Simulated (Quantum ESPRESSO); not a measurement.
# CoCN (P1) in Quantum ESPRESSO: further runs, part 2 of 2

Quantum ESPRESSO 7.5. Earlier steps stand in the parts before.

### 3 Single point, PBEsol+D3(BJ)+U, collinear spin, ferromagnetic start

Contents of pw.in:

```
&CONTROL
  calculation = 'scf'
  prefix = 'pwscf'
  outdir = './tmp'
  pseudo_dir = './pseudo'
  tprnfor = .true.
  tstress = .true.
  disk_io = 'low'
/
&SYSTEM
  ibrav = 0
  A = 4.1886491
  nat = 3
  ntyp = 3
  ecutwfc = 104
  nbnd = 23
  input_dft = 'pbesol'
  occupations = 'smearing'
  smearing = 'gaussian'
  degauss = 0.00367493
  nspin = 2
  starting_magnetization(1) = 0.1176
  starting_magnetization(2) = 0
  starting_magnetization(3) = 0
  vdw_corr = 'grimme-d3'
  dftd3_version = 4
/
&ELECTRONS
  conv_thr = 1d-12
  electron_maxstep = 120
  mixing_beta = 0.3
/
ATOMIC_SPECIES
Co    58.9332 Co.upf
C     12.0110 C.upf
N     14.0070 N.upf
CELL_PARAMETERS alat
   0.3553182743    0.2952424995    0.8868939009
  -0.2880751434    0.2616695106    0.8682917077
   0.0045465040   -0.3100144030    0.8221876810
ATOMIC_POSITIONS alat
Co     0.3190934303    0.2677642613    0.9322108782
C     -0.0007544749    0.1543875379    1.3832657735
N      0.1081072925    0.1177127369    1.1250357316
K_POINTS automatic
6 7 7 0 0 0
HUBBARD {ortho-atomic}
U Co-3d 6.0
```

Contents of pp_density.in:

```
&INPUTPP
  prefix = 'pwscf'
  outdir = './tmp'
  filplot = 'density.dat'
  plot_num = 0
/
&PLOT
  nfile = 1
  filepp(1) = 'density.dat'
  iflag = 3
  output_format = 6
  fileout = 'density.cube'
/
```

Contents of pp_potential.in:

```
&INPUTPP
  prefix = 'pwscf'
  outdir = './tmp'
  filplot = 'potential.dat'
  plot_num = 11
/
&PLOT
  nfile = 1
  filepp(1) = 'potential.dat'
  iflag = 3
  output_format = 6
  fileout = 'potential.cube'
/
```

Contents of pp_spin.in:

```
&INPUTPP
  prefix = 'pwscf'
  outdir = './tmp'
  filplot = 'spin.dat'
  plot_num = 6
/
&PLOT
  nfile = 1
  filepp(1) = 'spin.dat'
  iflag = 3
  output_format = 6
  fileout = 'spin.cube'
/
```

Contents of pp_elf.in:

```
&INPUTPP
  prefix = 'pwscf'
  outdir = './tmp'
  filplot = 'elf.dat'
  plot_num = 8
/
&PLOT
  nfile = 1
  filepp(1) = 'elf.dat'
  iflag = 3
  output_format = 6
  fileout = 'elf.cube'
/
```

Potentials or basis: PseudoDojo 0.5 SR PBE stringent.

Run with:

```
$ OMP_NUM_THREADS=1 pw.x -in pw.in > pw.out
$ OMP_NUM_THREADS=1 pp.x -in pp_density.in > pp_density.out
$ OMP_NUM_THREADS=1 pp.x -in pp_potential.in > pp_potential.out
$ OMP_NUM_THREADS=1 pp.x -in pp_spin.in > pp_spin.out
$ OMP_NUM_THREADS=1 pp.x -in pp_elf.in > pp_elf.out
```

pw.out:

```text
This program is part of the open-source Quantum ESPRESSO suite
     for quantum simulation of materials; please cite
         "P. Giannozzi et al., J. Phys.:Condens. Matter 21 395502 (2009);
         "P. Giannozzi et al., J. Phys.:Condens. Matter 29 465901 (2017);
         "P. Giannozzi et al., J. Chem. Phys. 152 154105 (2020);
     in publications or presentations arising from this work. More details at

     IMPORTANT: XC functional enforced from input :
     Exchange-correlation= PBESOL
                           (   1   4  10   8   0   0   0)
     Any further DFT definition will be discarded
     Please, verify this is what you really want

     G-vector sticks info
     --------------------
     sticks:   dense  smooth     PW     G-vecs:    dense   smooth      PW
     Sum        1229    1229    395                22859    22859    4137

     Using Slab Decomposition

     bravais-lattice index     =            0
     lattice parameter (alat)  =       7.9154  a.u.
     unit-cell volume          =     159.3588 (a.u.)^3
     number of atoms/cell      =            3
     number of atomic types    =            3
     number of electrons       =        26.00
     number of Kohn-Sham states=           23
     kinetic-energy cutoff     =     104.0000  Ry
     charge density cutoff     =     416.0000  Ry
     scf convergence threshold =      1.0E-12
     mixing beta               =       0.3000
     number of iterations used =            8  plain     mixing
     Exchange-correlation= PBESOL
                           (   1   4  10   8   0   0   0)
     Hubbard projectors: ortho-atomic
     Hubbard parameters of DFT+U (Dudarev formulation) in eV:
[... 633 lines left out ...]
     eigenvalues:
       0.787  0.905  0.956  0.976  0.979
     eigenvectors (columns):
      -0.148  0.364  0.749  0.221 -0.486
      -0.769 -0.208  0.186  0.291  0.497
      -0.469  0.525 -0.170 -0.688 -0.039
      -0.139 -0.734  0.271 -0.514 -0.323
      -0.385 -0.099 -0.550  0.358 -0.642
     occupation matrix ns (before diag.):
       0.952 -0.020 -0.024  0.012  0.001
      -0.020  0.862 -0.060 -0.033 -0.056
[... 6 lines left out ...]
     eigenvectors (columns):
       0.148 -0.140 -0.465 -0.712  0.486
       0.385  0.633  0.148 -0.460 -0.466
      -0.699  0.452 -0.534  0.013 -0.147
      -0.562  0.006  0.679 -0.434  0.187
       0.157  0.612  0.127  0.307  0.700
     occupation matrix ns (before diag.):
       0.855 -0.015  0.093  0.091  0.052
      -0.015  0.581  0.084  0.156 -0.260
       0.093  0.084  0.378 -0.292 -0.051
       0.091  0.156 -0.292  0.604  0.073
       0.052 -0.260 -0.051  0.073  0.712

     Number of occupied Hubbard levels =    7.7334

     Number of k-points >= 100: set verbosity='high' to print the bands.

     the Fermi energy is    15.2517 ev

!    total energy              =    -339.42139756 Ry
     estimated scf accuracy    <          5.7E-13 Ry
     smearing contrib. (-TS)   =      -0.00005995 Ry
     internal energy E=F+TS    =    -339.42133761 Ry

     The total energy is F=E-TS. E is the sum of the following terms:
     one-electron contribution =    -181.40305313 Ry
     hartree contribution      =     108.11387383 Ry
     xc contribution           =     -66.77980052 Ry
     ewald contribution        =    -199.52682901 Ry
     DFT-D3 Dispersion         =      -0.03774863 Ry
     Hubbard energy            =       0.21221985 Ry

     total magnetization       =     1.83 Bohr mag/cell
     absolute magnetization    =     1.86 Bohr mag/cell

     convergence has been achieved in  43 iterations

     Forces acting on atoms (cartesian axes, Ry/au):

     atom    1 type  1   force =     0.73892311    0.50835213   -0.76934699
     atom    2 type  2   force =    -0.04679967   -0.03718853    0.18059535
     atom    3 type  3   force =    -0.69212344   -0.47116360    0.58875165

     Total force =     1.574856     Total SCF correction =     0.000001

     Computing stress (Cartesian axis) and pressure

          total   stress  (Ry/bohr**3)                   (kbar)     P=     1261.72
   0.01047709   0.00458939  -0.00750729         1541.23      675.12    -1104.36
   0.00458939   0.00567294  -0.00511459          675.12      834.52     -752.38
  -0.00750729  -0.00511459   0.00958086        -1104.36     -752.38     1409.39

=------------------------------------------------------------------------------=
   JOB DONE.
=------------------------------------------------------------------------------=
```

pp_density.out:

```text
This program is part of the open-source Quantum ESPRESSO suite
     for quantum simulation of materials; please cite
         "P. Giannozzi et al., J. Phys.:Condens. Matter 21 395502 (2009);
         "P. Giannozzi et al., J. Phys.:Condens. Matter 29 465901 (2017);
         "P. Giannozzi et al., J. Chem. Phys. 152 154105 (2020);
     in publications or presentations arising from this work. More details at

     IMPORTANT: XC functional enforced from input :
     Exchange-correlation= PBESOL
                           (   1   4  10   8   0   0   0)
     Any further DFT definition will be discarded
     Please, verify this is what you really want

     G-vector sticks info
     --------------------
     sticks:   dense  smooth     PW     G-vecs:    dense   smooth      PW
     Sum        1229    1229    395                22859    22859    4137

     Using Slab Decomposition

     Calling punch_plot, plot_num =   0
     Writing data to file  density.dat
     Reading data from file  density.dat

     Writing data to be plotted to file density.cube
     Plot Type: 3D                     Output format: Gaussian cube

=------------------------------------------------------------------------------=
   JOB DONE.
=------------------------------------------------------------------------------=
```

Run time: 15 min. Hardware: 1 thread of Intel Xeon 6975P-C (Granite Rapids), shared host; peak memory 0.45 GiB.

Results:

| Quantity | Value |
| --- | --- |
| Free energy | -4618.0634 eV |
| Pressure | 126.2 GPa |
| Largest force | 30.382 eV/Å |
| Band gap on the k mesh | none (metal or under the smearing width) |
| Net moment | 1.83 μB per cell |
| Absolute moment | 1.86 μB per cell |
| Site moments | Co +1.09; C +0.06; N +0.03 μB |
| Valence electrons inside the program's atomic spheres | Co 11.73; C 1.06; N 2.04 |

Forces in eV/Å, atoms in the order of the input:
```
Co   18.998  13.070 -19.781
C    -1.203  -0.956   4.643
N   -17.795 -12.114  15.137
```

Stress tensor (GPa, compression positive):
```
 154.12   67.51 -110.44
  67.51   83.45  -75.24
-110.44  -75.24  140.94
```

Eigenvalues of the final occupation matrices:
```csv
site,spin,trace,eigenvalues
Co 1 3d,1,4.60,0.79 0.90 0.96 0.98 0.98
Co 1 3d,2,3.13,0.09 0.39 0.82 0.88 0.95
```

Caveat: the k mesh is coarse (spacing up to 0.43 Å⁻¹), so the values aren't converged; the potentials were made for another functional, which shifts forces and pressure; the cell as given lies far from equilibrium; a cell with one magnetic atom can't hold antiferromagnetic order, which such compounds often take; pairwise dispersion overbinds metals, which lowers pressure and volume. The state reached can hang on the start; a lower one may exist.
